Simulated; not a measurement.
MnV under strain

All numbers below come from DFT PBEsol, scalar-relativistic, plane waves, PAW. Settings: 420 eV cutoff, 18×18×18 k-mesh, Gaussian smearing of 0.10 eV, no spin polarisation.

Reference structure (relaxed):

```xyz
2
Lattice="2.8370 0.0000 0.0000 0.0000 2.8370 0.0000 0.0000 0.0000 2.8370" Properties=species:S:1:pos:R:3 pbc="T T T"
Mn    0.0000    0.0000    0.0000
V     1.4185    1.4185    1.4185
```

Deformation: biaxial strain in the a-b plane, with the length and tilt of c and the atoms relaxed, all within the symmetry that the strain leaves. Energies are extrapolated to zero smearing. On this cell's mesh the reference holds a stress of up to 0.11 GPa.

```
strain (%)  ΔE (meV/atom) a (Å) b (Å) c (Å)
      -3.0           41.5  2.752  2.752  2.883
      -2.0           18.1  2.780  2.780  2.865
      -1.0            4.4  2.809  2.809  2.850
      +0.0            0.0  2.837  2.837  2.837
      +1.0            4.4  2.865  2.865  2.824
      +2.0           16.9  2.894  2.894  2.811
      +3.0           36.6  2.922  2.922  2.799
```

Question: What stiffness (1/V) d²E/dε² at zero strain does a cubic fit over all points give?

Answer: A cubic fit gives (1/V) d²E/dε² = 1217 GPa at zero strain (twice the biaxial modulus).

Question: How does the free axis c answer a small strain?

Answer: Between the innermost points its strain is -0.46 times the applied one.

Wall time of the runs with 2 atoms in the input, where recorded: PBEsol single point, 5.5 s on one thread of Arm Neoverse V2; PBEsol cell relaxation (6 runs), 20 to 23 s each on one thread of AMD EPYC 9R45 (Zen 5). The times give a sense of scale, and aren't a controlled comparison. The hosts were shared, and the program was a development build.
